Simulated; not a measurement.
E(q) of GdB2 (P6/mmm)

```yaml
crystal:
  lattice:
    - [3.31500, 0.00000, 0.00000]
    - [-1.65750, 2.87087, 0.00000]
    - [0.00000, 0.00000, 3.93600]
  atoms:
    - { symbol: Gd, position: [0.00000, 0.00000, 0.00000] }
    - { symbol: B, position: [0.33333, 0.66667, 0.50000] }
    - { symbol: B, position: [0.66667, 0.33333, 0.50000] }
```

The geometry is a structure as deposited in COD, held fixed and not relaxed.

Functional, mesh and filling: LDA, 12×12×8 k mesh, Fermi–Dirac smearing of 0.03 eV. PAW means the program on its default frozen-core files. Site moments are integrated in spheres about the atoms. Start moments (μB): Gd1 6.9.

Flat spirals without spin–orbit coupling: moments start in the xy plane and turn about z by q·R from cell to cell, and their directions inside a cell are free. q runs from Γ to M = (0.500, 0.000, 0.000) in reciprocal cell vectors. Energies count from each method's run at q = 0. Each q is a vector of the k mesh, and the mesh is shifted by q/2 where needed, so that both spin components are sampled on the same points as at q = 0.

```
fraction of Γ–M  q (1/Å)  ΔF PAW (meV/cell)  largest moment, PAW (μB)
          0.000    0.000                0.0                      6.94
          0.167    0.182               -0.6                      6.94
          0.333    0.365               +0.1                      6.93
          0.500    0.547               +1.6                      6.92
          0.667    0.730               +0.9                      6.91
          0.833    0.912               -0.7                      6.91
          1.000    1.094               -1.6                      6.91
```

The lowest point lies at 1.000 of the way, 1.6 meV/cell under q = 0, which this mesh may not resolve.

A further pair of PAW runs: cone of 60 degrees at 0.5 of the way from Γ to M (directions held, energy taken at the target), against the same at q = 0. What is the energy difference?

+1.7 meV/cell, with a largest moment of 6.92 μB.

The PAW files were made with PBE; the program remakes their cores once for the run's functional and then keeps them frozen. Without U a semilocal functional puts the f levels too near the Fermi level, which can change moments and the order of magnetic states; site and cell moments are spin moments. Spin–orbit coupling is left out although heavy atoms are present. With open f shells a run can end in a state that isn't the lowest. These are results for the start and cell typed. The real compound can order otherwise, in a larger cell, or not at all, since semilocal functionals at zero temperature often overstate magnetism.

Run times: 9 timed runs behind this (inputs of 3 atoms) took 37 s to 13 min of wall time each (median 1.9 min), on 2 threads of Arm Neoverse V2. Launch command: `dft run input.yaml --threads 2 --pin off --max-ram 6144MiB --backend cpu --events-out ev --progress --plain --runs-dir out`. The hosts were shared, so the times are rough. The program was a development build.
